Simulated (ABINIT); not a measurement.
Crystal: SiC (Moissanite 3C).

```xyz
2
Lattice="0.0000 2.1790 2.1790 2.1790 0.0000 2.1790 2.1790 2.1790 0.0000" Properties=species:S:1:pos:R:3 pbc="T T T"
Si    0.0000    0.0000    0.0000
C     3.2685    3.2685    3.2685
```

Base run:

```yaml
Program: ABINIT 10.8.3 (patched build)
Functional: PBE
Potentials_or_basis: PseudoDojo NC SR PBE v0.5 stringent
Cutoff: 1116 eV
k_mesh: 10 × 10 × 10
Occupations: fermi-dirac, width 0.05 eV
Spin: no spin polarisation
```

Its results: band gap on the k mesh 1.36 eV, indirect (least direct gap 4.55 eV); pressure 3.2 GPa.

**Question.** The run is repeated on the same cell with these changes: functional from PBE to WC; potentials or basis from PseudoDojo NC SR PBE v0.5 stringent to PseudoDojo NC SR PBEsol v0.4.1 standard. What comes out?

**Answer.** Band gap on the k mesh 1.28 eV, indirect (least direct gap 4.48 eV); pressure 0.3 GPa.

Caveats: the potentials were made for another functional, which shifts forces and pressure (some runs).

Wall times with 2 atoms in the input: WC band structure, 55 s; PBE band structure, 55 s. They ran on one thread of Arm Neoverse V1. Launch command: `abinit run.abi > log 2>&1`. This isn't a like-for-like benchmark. The hosts were shared with other jobs.
